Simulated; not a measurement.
**Two states of Cr₂FeO₄**

```
Fe Cr O
1.0
     0.00000    4.17564    4.17564
     4.17564    0.00000    4.17564
     4.17564    4.17564    0.00000
Fe Cr O
2 4 8
Direct
  0.12500 0.12500 0.12500
  0.87500 0.87500 0.87500
  0.50000 0.50000 0.50000
  0.00000 0.50000 0.50000
  0.50000 0.50000 0.00000
  0.50000 0.00000 0.50000
  0.26265 0.26265 0.26265
  0.28795 0.73735 0.73735
  0.26265 0.26265 0.71205
  0.73735 0.28795 0.73735
  0.71205 0.26265 0.26265
  0.73735 0.73735 0.73735
  0.26265 0.71205 0.26265
  0.73735 0.73735 0.28795
```

Level: PBE, with U_eff = 1.8 eV on Cr d, U_eff = 6.82 eV on Fe d (all-electron-ortho-atomic projectors); 420 eV; 4×4×4 Γ-centred mesh; fermi-dirac occupations (width 0.1 eV); the program, fixed geometry.

State A: Fe1 up, Fe2 down, Cr3 up, Cr4 down, Cr5 up, Cr6 down (collinear spin). State B: Fe1 up, Fe2 up, Cr3 up, Cr4 down, Cr5 down, Cr6 down (collinear spin).

**Question.** Which state is lower, and how do they differ?

**Answer.** They are level within 1 meV an atom.

```tsv
state	free energy (meV/atom)	largest moment in a small sphere (μB)	net moment (μB/cell)	gap on mesh (eV)	pressure (GPa)	largest force (eV/Å)
A	0.9	3.33	0.00	2.24	10.2	0.16
B	0.0	3.33	2.00	2.31	10.1	0.24
```

Origin: a database entry at a rescaled volume. Caveats: atoms or cell far from equilibrium; gaps of Fe, Co and Ni magnets come out low on these datasets.

Time and hardware: of two timed runs behind this (inputs of 14 atoms), the shorter needed 2 min of wall time and the longer 2.4 min, on 2 threads (processor not recorded). The program was a development build.
